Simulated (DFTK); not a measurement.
The system is SiRu.

```xyz
2
Lattice="2.9161 0.0000 0.0000 0.0000 2.9161 0.0000 0.0000 0.0000 2.9161" Properties=species:S:1:pos:R:3 pbc="T T T"
Ru    0.0000    0.0000    0.0000
Si    1.4581    1.4581    1.4581
```

The cell comes from a database or a generator and needn't be the stable form of this composition.

Base run:

```yaml
Program: DFTK 0.8.2
Functional: TASK
Potentials_or_basis: SG15 1.2 (PBE)
Cutoff: 1225 eV
k_mesh: 9 × 9 × 9
Occupations: fermi-dirac, width 0.05 eV
Spin: no spin polarisation
```

Its results: band gap on the k mesh none (metal or under the smearing width); pressure 1.8 GPa.

After a change of settings the same cell gave: band gap on the k mesh none (metal or under the smearing width); pressure -4.6 GPa. Which change was it?
A. functional from TASK to TPSS
B. functional from TASK to SCAN
C. functional from TASK to r2SCAN
D. functional from TASK to PBEsol

B.

Caveats: the potentials were made for another functional, which shifts forces and pressure.

Run times: 7 timed runs behind this (inputs of 2 atoms) took 71 s to 7 min of wall time each (median 2.5 min), on one thread of Intel Xeon 6975P-C (Granite Rapids) or Intel Xeon Platinum 8259CL (Skylake/Cascade Lake). The hosts were shared, so the times are rough.
